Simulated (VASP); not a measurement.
Set up this calculation in VASP 6.6.1, as the native input.

```yaml
Task: band structure
Functional: PBE
Potentials_or_basis: VASP PAW PBE potentials, release 64 (Sc_sv, S_h)
Cutoff: 900 eV
k_mesh: 9 × 9 × 9
Occupations: fermi-dirac, width 0.05 eV
Spin: no spin polarisation
Further_INCAR_settings: ALGO = Fast; EDIFF = 1e-06
```

The system is ScS.

```
Sc S
1.0
     0.00000    2.58300    2.58300
     2.58300    0.00000    2.58300
     2.58300    2.58300    0.00000
Sc S
1 1
Direct
  0.50000 0.50000 0.50000
  0.00000 0.00000 0.00000
```

The input as run:

POSCAR

```
ScS
1.0
    0.0000000000      2.5830000000      2.5830000000
    2.5830000000      0.0000000000      2.5830000000
    2.5830000000      2.5830000000      0.0000000000
Sc S
1 1
Direct
    0.5000000000      0.5000000000      0.5000000000
    0.0000000000      0.0000000000      0.0000000000
```

INCAR.step1

```
SYSTEM = ScS
ALGO = Fast ; EDIFF = 1E-6
ENCUT = 900 ; GGA = PE
ISIF = 2 ; ISMEAR = -1
LASPH = .True. ; LCHARG = .True.
LMAXMIX = 4 ; LREAL = .False.
LWAVE = .False. ; NELM = 100
PREC = Accurate ; SIGMA = 0.05
```

KPOINTS.step1

```
k-points
0
Gamma
  9 9 9
  0 0 0
```

INCAR.step2

```
SYSTEM = ScS
ALGO = Fast ; EDIFF = 1E-6
ENCUT = 900 ; GGA = PE
ICHARG = 11 ; ISIF = 2
ISMEAR = 0 ; LASPH = .True.
LCHARG = .False. ; LMAXMIX = 4
LREAL = .False. ; LWAVE = .False.
NELM = 100 ; PREC = Accurate
SIGMA = 0.05
```

KPOINTS.step2

```
path GXWKGLUWLK,UX
10
line-mode
reciprocal
 0.0000000000  0.0000000000  0.0000000000  G
 0.5000000000  0.0000000000  0.5000000000  X

 0.5000000000  0.0000000000  0.5000000000  X
 0.5000000000  0.2500000000  0.7500000000  W

 0.5000000000  0.2500000000  0.7500000000  W
 0.3750000000  0.3750000000  0.7500000000  K

 0.3750000000  0.3750000000  0.7500000000  K
 0.0000000000  0.0000000000  0.0000000000  G

 0.0000000000  0.0000000000  0.0000000000  G
 0.5000000000  0.5000000000  0.5000000000  L

 0.5000000000  0.5000000000  0.5000000000  L
 0.6250000000  0.2500000000  0.6250000000  U

 0.6250000000  0.2500000000  0.6250000000  U
 0.5000000000  0.2500000000  0.7500000000  W

 0.5000000000  0.2500000000  0.7500000000  W
 0.5000000000  0.5000000000  0.5000000000  L

 0.5000000000  0.5000000000  0.5000000000  L
 0.3750000000  0.3750000000  0.7500000000  K

 0.6250000000  0.2500000000  0.6250000000  U
 0.5000000000  0.0000000000  0.5000000000  X
```

Potentials or basis: VASP PAW PBE potentials, release 64 (Sc_sv, S_h).

Launch:

```bash
$ cat potpaw_PBE.64/Sc_sv/POTCAR potpaw_PBE.64/S_h/POTCAR > POTCAR
$ cp INCAR.step1 INCAR
$ cp KPOINTS.step1 KPOINTS
$ mpirun -np 1 vasp_std > vasp.out
$ cp INCAR.step2 INCAR
$ cp KPOINTS.step2 KPOINTS
$ mpirun -np 1 vasp_std > vasp.out
```

Results of the run:

```
Band gap along the path : none (metal or under the smearing width)
```

Caveat: the log is that of the step along the path at fixed density, whose energy, stress, charges and moments have no meaning.

It took 120 s on 1 thread of Intel(R) Xeon(R) 6975P-C (Granite Rapids), with other jobs on the host, peak memory 0.27 GiB.
